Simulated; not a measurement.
## Compressing TiOF2: a fit and a missing row

TiOF2, P4/mmm, a = 3.946 Å, c = 3.688 Å. The structure is a Materials Project entry; whether it is the stable form wasn't checked. The program: PBE, PAW, 420 eV, Γ-centred 8×8×8 mesh on 4 atoms, Gaussian smearing 0.02 eV; no spin polarisation. Shape and atoms are relaxed at each volume; pressure is positive in compression.

```
V (Å³/atom) P (GPa)
     12.633    21.42
     13.064    14.64
     13.494     8.91
     13.925        ?
     14.356    -0.02
     14.786    -3.46
     15.217    -6.36
     15.791    -9.53
```

**Question.** Take V0 = 14.356 Å³/atom, count pressures from its P0 = -0.02 GPa, fit the third-order Birch–Murnaghan form to the other rows, and predict the missing pressure.

**Answer.** With the Eulerian strain f = ½[(V0/V)^(2/3) − 1] and y = (P − P0)/[3f(1 + 2f)^(5/2)], the form is the line y = B0 + 1.5 B0 (B0′ − 4) f. Rows (f, y): 0.04449, 129.8; 0.03245, 128.7; 0.02107, 127.4; -0.00974, 123.7; -0.01904, 122.3; -0.03077, 120.8. Means f = 0.006410, y = 125.45; Σ(Δf)² = 0.004634, ΣΔfΔy = 0.5602; the slope is their ratio. y = 124.7 + 120.9 f GPa, so B0 = 124.7 GPa and B0′ = 4 + 2 × (120.9)/(3 × 124.7) = 4.65. At V = 13.925, f = 0.01026, y = 125.94 and P = 4.06 GPa. The run gave 4.08 GPa, so the fit is 0.02 GPa too low, within the rms miss on the fitted rows (0.02 GPa).

Cost: 8 runs of about 1.6 core-minutes in all, on Intel Xeon 6975P-C (Granite Rapids) (shared hosts).